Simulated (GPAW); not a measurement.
The system is LiPd.

```
Pd Li
1.0
     2.97700    0.00000    0.00000
     0.00000    2.97700    0.00000
     0.00000    0.00000    2.97700
Pd Li
1 1
Direct
  0.50000 0.50000 0.50000
  0.00000 0.00000 0.00000
```

```yaml
Program: GPAW 26.7.0
Task: relaxation of cell and atoms
Functional: LDA
Potentials_or_basis: the program's PAW data sets (release 1.2.1) made for this functional
Cutoff: 800 eV
Basis: pw
k_mesh: 7 × 7 × 7
Occupations: fermi-dirac, width 0.05 eV
Spin: no spin polarisation
```

At the start: pressure -5.4 GPa; volume 13.19 Å³/atom.

Q: How do energy, volume and symmetry change on relaxing?

A: Over 4 steps the energy falls by 15.1 meV/atom and the volume is 12.35 Å³/atom (-6.3 %); space group Pm-3m (No. 221, to 0.05 Å).

Step by step:
| step | energy change (eV) | largest force (eV/Å) | pressure (GPa) | volume (Å³) |
| --- | --- | --- | --- | --- |
| 1 | 0.0000 | 0.0000 | -5.41 | 26.38 |
| 2 | -0.0079 | 0.0000 | -4.74 | 26.13 |
| 3 | -0.0300 | 0.0000 | 0.57 | 24.55 |
| 4 | -0.0302 | 0.0000 | -0.05 | 24.71 |

Final structure:
```xyz
2
Lattice="2.9126 0.0000 0.0000 0.0000 2.9126 0.0000 0.0000 0.0000 2.9126" Properties=species:S:1:pos:R:3 pbc="T T T"
Pd    1.4563    1.4563    1.4563
Li    0.0000    0.0000    0.0000
```

Caveat: the real-space grid changes only in steps as the cell moves.

Time and hardware: the LDA cell relaxation behind this (2 atoms in its input) needed 24 s of wall time on one thread of Arm Neoverse V2. The host was shared with other jobs.
